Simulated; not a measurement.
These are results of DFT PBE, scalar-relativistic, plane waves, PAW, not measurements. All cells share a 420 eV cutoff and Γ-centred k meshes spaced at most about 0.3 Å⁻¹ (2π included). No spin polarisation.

Each guess is relaxed in cell and atoms at zero pressure, on a coarse mesh first where it starts far from rest and then on a converged one. The steps can't lower the symmetry of the start, but it can rise. Energies are static (0 K, no zero-point motion).

This guess for NaCl isn't its lowest structure:

```cif
data_structure
_symmetry_space_group_name_H-M 'P 1'
_symmetry_Int_Tables_number 1
_cell_length_a 3.1054
_cell_length_b 3.1054
_cell_length_c 4.9587
_cell_angle_alpha 90.000
_cell_angle_beta 90.000
_cell_angle_gamma 112.011
_cell_volume 44.33
loop_
_atom_site_label
_atom_site_type_symbol
_atom_site_fract_x
_atom_site_fract_y
_atom_site_fract_z
_atom_site_occupancy
Na1 Na 0.50000 0.50000 0.50000 1
Cl1 Cl 0.00000 0.00000 0.00000 1
```

Problem. What does it relax into?

Solution. Cmmm at 22.2 Å³/atom → Cmmm at 27.2 Å³/atom. Conventional cell: a = 3.987 Å, b = 7.278 Å, c = 3.746 Å. Na is surrounded by 4 Cl at 2.74 Å; around Cl lie 4 Na at 2.74 Å.

Space group Cmmm (No. 65). a = 3.987 Å, b = 7.278 Å, c = 3.746 Å, α = 90.00°, β = 90.00°, γ = 90.00°
| atom | site | symmetry | x | y | z |
| --- | --- | --- | --- | --- | --- |
| Na | 2c | mmm | 0.5000 | 0.0000 | 0.5000 |
| Cl | 2a | mmm | 0.0000 | 0.0000 | 0.0000 |

Problem. How far does this end lie above the lowest form of NaCl relaxed in the same way, and what is that form?

Solution. It lies 133 meV/atom above the lowest of the 11 forms computed, a structure that the Crystallography Open Database (COD) lists, of the rock salt type. Space group Fm-3m (No. 225), cubic, a = 5.696 Å. Na has 6 Cl at 2.85 Å; around Cl lie 6 Na at 2.85 Å. That form has 23.1 Å³/atom and a gap of 5.00 eV on its mesh; the guess's end has 4.15 eV. Counting Cl atoms around Na (those within 1.25 times the shortest such distance or 1.15 times the sum of covalent radii), the guess's end has Na 4 and the lowest form has Na 6. Shaken at random and relaxed again, the guess's end falls into a cell with the rock salt type, space group Fm-3m (No. 225), 133 meV/atom lower and the lowest form computed, so it is a saddle point or a shallow minimum.

Kohn–Sham gaps at this level usually fall short of measured ones. Some types were kept out of the candidates beforehand, so the set may lack a known form.
